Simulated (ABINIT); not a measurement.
Set up this calculation in ABINIT 10.8.3 (patched build), as the native input.

```yaml
Task: equation of state
Functional: HCTH407
Potentials_or_basis: JTH PAW PBE v2.0
Cutoff: 517 eV
k_mesh: 8 × 8 × 8
Occupations: fermi-dirac, width 0.05 eV
Spin: no spin polarisation
Fine-grid_cutoff: 1034.03 eV
Exchange_and_correlation_inside_the_PAW_spheres: full angular mesh (pawxcdev 0, this build's default; the released program takes 1)
```

Crystal: BeTe.

```
Te Be
1.0
     0.00000    2.77000    2.77000
     2.77000    0.00000    2.77000
     2.77000    2.77000    0.00000
Te Be
1 1
Direct
  0.75000 0.75000 0.75000
  0.00000 0.00000 0.00000
```

The input as run:

run.abi

```
# Datasets: one volume each
ndtset 7
getwfk -1
scalecart1 3*0.9795861087
scalecart2 3*0.9864848297
scalecart3 3*0.9932883884
scalecart4 3*1.0000000000
scalecart5 3*1.0066227096
scalecart6 3*1.0131594038
scalecart7 3*1.0196128224

# Pseudopotentials
pp_dirpath "./"
pseudos "Te.GGA_PBE-JTH.xml, Be.GGA_PBE-JTH.xml"

# Structure
acell 7.4027593915 7.4027593915 7.4027593915
rprim
     0.0000000000     0.7071067812     0.7071067812
     0.7071067812     0.0000000000     0.7071067812
     0.7071067812     0.7071067812     0.0000000000
ntypat 2
znucl 52 4
natom 2
typat 1 2
xred
     0.7500000000     0.7500000000     0.7500000000
     0.0000000000     0.0000000000     0.0000000000

# Plane-wave basis
ecut 19.0
pawecutdg 38.0

# k points
kptopt 1
ngkpt 8 8 8
nshiftk 1
shiftk 0.0 0.0 0.0

# Exchange and correlation
ixc 27

# Bands and occupations
nband 9
occopt 3
tsmear 0.05 eV

# SCF cycle
nstep 100
tolvrs 1.0e-9

# Output
iomode 3
prtwf 1
prtden 0
prteig 0
prtebands 0
enunit 2
```

Potentials or basis: JTH PAW PBE v2.0.

The run is started by

```bash
$ abinit run.abi > log 2>&1
```

It gave:

```yaml
Equilibrium_volume: "23.47 Å³/atom (rough: see the caveat)"
Bulk_modulus: 51 GPa (rough)
```

Caveat: pressures at fixed basis lie under the slope of the energies; the minimum lies near or beyond the end of the volumes run; the PAW data sets were made with another functional, which shifts forces and pressure a little.

Wall time 81 s on 1 thread of Arm Neoverse V1, on a shared host, peak memory 0.13 GiB.
